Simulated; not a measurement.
Set up this calculation, as the native input.

```yaml
Task: phonons
Functional: PBE
Potentials_or_basis: built-in PAW
Cutoff: "420 eV (not typed: the program's choice for these potentials)"
k_mesh: 10 × 10 × 8
Occupations: fermi-dirac, width 0.05 eV
Spin: no spin polarisation
```

Crystal: B2W.

```
W B
1.0
     3.02000    0.00000    0.00000
    -1.51000    2.61540    0.00000
     0.00000    0.00000    3.05000
W B
1 2
Cartesian
  0.0000 0.0000 0.0000
  1.5100 0.8718 1.5250
  0.0000 1.7436 1.5250
```

One way to write it, as run:

input.yaml

```yaml
crystal:
  lattice:
    - [3.02, 0.0, 0.0]
    - [-1.51, 2.6153967194, 0.0]
    - [0.0, 0.0, 3.05]
  atoms:
    - { symbol: W, position: [0.0, 0.0, 0.0] }
    - { symbol: B, position: [0.6666666667, 0.3333333333, 0.5] }
    - { symbol: B, position: [0.3333333333, 0.6666666667, 0.5] }
hamiltonian:
  xc: pbe
  pseudopotentials: { kind: paw }
kpoints:
  mp_grid: { grid: [10, 10, 8] }
scf:
  occupations: { method: fermi_dirac, width: 0.05 }
phonons:
  method: dfpt
```

Potentials or basis: built-in PAW.

The run is started by

```bash
$ dft run input.yaml --threads 2 --pin off --max-ram 5632MiB --backend cpu --events-out ev --progress --plain --runs-dir out
```

Results of the run:

```yaml
Band_gap_on_the_k_mesh: none (metal or under the smearing width)
Highest_phonon_frequency_at_Γ: 889 cm⁻¹
```

It took 38 s on 2 threads of Intel(R) Xeon(R) Processor @ 2.50GHz (Skylake/Cascade Lake), on a shared host, peak memory 0.49 GiB.
